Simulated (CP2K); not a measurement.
AlAs:

```
As Al
1.0
     4.00279    0.00000    0.00000
     2.00140    3.46652    0.00000
     2.00140    1.15551    3.26826
As Al
1 1
Direct
  0.75000 0.75000 0.75000
  0.00000 0.00000 0.00000
```

Base run:

```yaml
Program: CP2K 2026.2
Functional: OLYP
Potentials_or_basis: POTENTIAL_UZH As GTH-PBE-q5, Al GTH-PBE-q3; TZVP-MOLOPT-PBE-GTH basis
Density_cutoff: 9184 eV
k_mesh: 8 × 8 × 8
Occupations: fermi-dirac, width 0.05 eV
Spin: no spin polarisation
```

Its results: band gap on the k mesh 1.75 eV, indirect (least direct gap 2.20 eV); pressure 2.3 GPa.

Question: The run is repeated on the same cell with these changes: functional from OLYP to PW91. What comes out?

Answer: Band gap on the k mesh 1.48 eV, indirect (least direct gap 2.07 eV); pressure 2.8 GPa.

Caveats: the potentials were made for another functional, which shifts forces and pressure; the basis of atomic orbitals isn't converged, which shifts pressures, moduli and gaps.

A k mesh can miss the band edges.

Run times: of two timed runs behind this (inputs of 2 atoms), the shorter took 34 s of wall time and the longer 40 s, on one thread of Arm Neoverse V1. Launch command: `OMP_NUM_THREADS=1 cp2k.psmp -i alas_charges.inp -o alas_charges.out`. The hosts were shared with other jobs, which can slow a run.
